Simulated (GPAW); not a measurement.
# TiZn3 in GPAW: convergence with bands over the usual count

The system is TiZn3.

```
CELL_PARAMETERS angstrom
3.88083 0.00000 0.00000
0.00000 3.88083 0.00000
0.00000 0.00000 3.88083
ATOMIC_POSITIONS crystal
Zn 0.50000 0.00000 0.50000
Zn 0.50000 0.50000 0.00000
Zn 0.00000 0.50000 0.50000
Ti 0.00000 0.00000 0.00000
```

The cell comes from a database or a generator and needn't be the stable form of this composition.

| Property | Result |
| --- | --- |
| Program | GPAW 26.7.0 |
| Task | convergence study |
| Functional | RPBE |
| Potentials or basis | the program's PAW data sets (release 1.2.1) made for this functional |
| Cutoff | 600 eV |
| Basis | pw |
| k mesh | 5 × 5 × 5 |
| Occupations | fermi-dirac, width 0.05 eV |
| Spin | no spin polarisation |

These are the settings of the first run; the series varies bands over the usual count, with any setting tied to it.

Hardware: 1 thread of Arm Neoverse V1 (shared host).

```tsv
bands over the usual count	energy less the tightest run, at zero smearing (meV/atom)	SCF cycles	CPU time (s)	peak memory (GiB)
0.72	0.00	11	17	0.17
0.8	0.00	11	19	0.17
0.9	0.00	11	20	0.17
1	0.00	11	22	0.18
1.3	0.00	12	29	0.18
1.7	0.00	11	36	0.18
2.5	0.00	11	50	0.19
```

Against the tightest run, the energy stays within 1 meV/atom from 0.72 on. The tightest run that finished is the yardstick and may itself not be fully converged.
